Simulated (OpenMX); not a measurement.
TiPd in OpenMX: convergence with ElectronicTemperature

Crystal: TiPd.

```xyz
2
Lattice="3.1800 0.0000 0.0000 0.0000 3.1800 0.0000 0.0000 0.0000 3.1800" Properties=species:S:1:pos:R:3 pbc="T T T"
Pd   -0.0223   -0.0033    0.0224
Ti    1.6124    1.5805    1.5932
```

The cell isn't the ideal one: atoms moved at random, drawn with an rms of 0.05 Å.

| Quantity | Value |
| --- | --- |
| Program | OpenMX 3.8.5 |
| Task | convergence study |
| Functional | LDA |
| Potentials or basis | OpenMX 2013 LDA set, Pd7.0-s3p2d1, Ti7.0-s2p2d1, grid cutoff 400 Ry |
| k mesh | 7 × 7 × 7 |
| Occupations | fermi-dirac, width 0.25852 eV |
| Spin | no spin polarisation |

These are the settings of the first run; the series varies ElectronicTemperature, with any setting tied to it.

Hardware: 1 thread of AMD EPYC 9R45 96-Core Processor (Zen 5), on a shared host.

```tsv
ElectronicTemperature	energy less the tightest run, at zero smearing (meV/atom)	pressure (GPa)	largest force (eV/Å)	SCF cycles	CPU time (s)	peak memory (GiB)
3000 K	-4.79	-11.29	0.145	16	58	0.66
2000 K	3.46	-12.16	0.137	17	62	0.66
1200 K	2.72	-12.75	0.135	17	62	0.66
800 K	1.44	-12.98	0.137	17	60	0.66
500 K	0.66	-13.10	0.139	19	64	0.66
300 K	0.05	-13.16	0.140	19	66	0.66
150 K	-0.09	-13.17	0.140	18	61	0.66
75 K	0.00	-13.17	0.140	18	61	0.66
```

Against the tightest run, the energy stays within 1 meV/atom from 500 K on; the pressure stays within 0.1 GPa from 500 K on; the largest force stays within 0.005 eV/Å from 2000 K on. The tightest run that finished is the yardstick and may itself not be fully converged.

Caveat, for the tightest run too: the transition metal has a single d function, too few for pressures, volumes and moments; the basis of atomic orbitals isn't converged, which shifts pressures, moduli and gaps.
